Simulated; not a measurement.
Computed with DFT PBE, scalar-relativistic, plane waves, PAW, and for the lanthanide a 4f-in-core norm-conserving potential. Settings: cutoff 770 eV, Γ-centred meshes spaced at most about 0.3 Å⁻¹, and about 0.25 Å⁻¹ or finer for metals (2π included), Gaussian smearing. No spin polarisation.

All energies are static (0 K, no zero-point motion).

Compare these two cells of ErB2C2, each relaxed at this level.

1.

```
Er B C
1.0
     2.95195    0.00000    0.00000
    -1.47597    2.55646    0.00000
     0.00000    0.00000    5.71181
Er B C
1 2 2
Direct
  0.00000 0.00000 0.00000
  0.33333 0.66667 0.62947
  0.66667 0.33333 0.37053
  0.33333 0.66667 0.31980
  0.66667 0.33333 0.68020
```

2.

```
Er B C
1.0
     5.33368    0.00000    0.00000
     0.00000    5.33368    0.00000
     0.00000    0.00000    3.50634
Er B C
2 4 4
Direct
  0.00000 0.00000 0.00000
  0.50000 0.50000 0.00000
  0.36350 0.86350 0.50000
  0.13650 0.36350 0.50000
  0.63650 0.13650 0.50000
  0.86350 0.63650 0.50000
  0.16212 0.66212 0.50000
  0.33787 0.16212 0.50000
  0.83788 0.33787 0.50000
  0.66212 0.83788 0.50000
```

Problem. Which would you expect to be lower, and how large is the difference?

Solution. Cell 2 is lower, by 0.44 eV/atom. Cell 1 has space group P-3m1 (No. 164), 8.6 Å³/atom and no gap on its mesh; cell 2 has space group P4/mbm (No. 127), 10.0 Å³/atom and no gap. The shortest distance is 1.73 Å (B–C) in cell 1 and 1.52 Å (B–C) in cell 2. The lower one is the more open, so pressure narrows the difference. In cell 1, Er is surrounded by 6 C at 2.50 Å and 6 B at 2.72 Å; B has 4 C at 1.73–1.77 Å, 3 B at 2.26 Å and 3 Er at 2.72 Å; C is surrounded by 4 B at 1.73–1.77 Å and 3 Er at 2.50 Å. In cell 2, Er is surrounded by 8 C at 2.66 Å and 8 B at 2.71 Å; B is surrounded by 3 C at 1.52–1.60 Å, 1 B at 2.06 Å and 4 Er at 2.71 Å; C is surrounded by 3 B at 1.52–1.60 Å, 1 C at 2.45 Å and 4 Er at 2.66 Å. Origin: cell 1, invented; cell 2, reached from a cell as deposited in COD.

In P-3m1 an odd number of valence electrons (the lanthanide is held trivalent, its 4f shell in the core) allows no gap without spin; another valence of the lanthanide, a larger cell or a magnetic state could open one. Cells relaxed within their symmetry can be saddle points.

The lanthanide is trivalent by construction, without f bands, f moments or other valences.
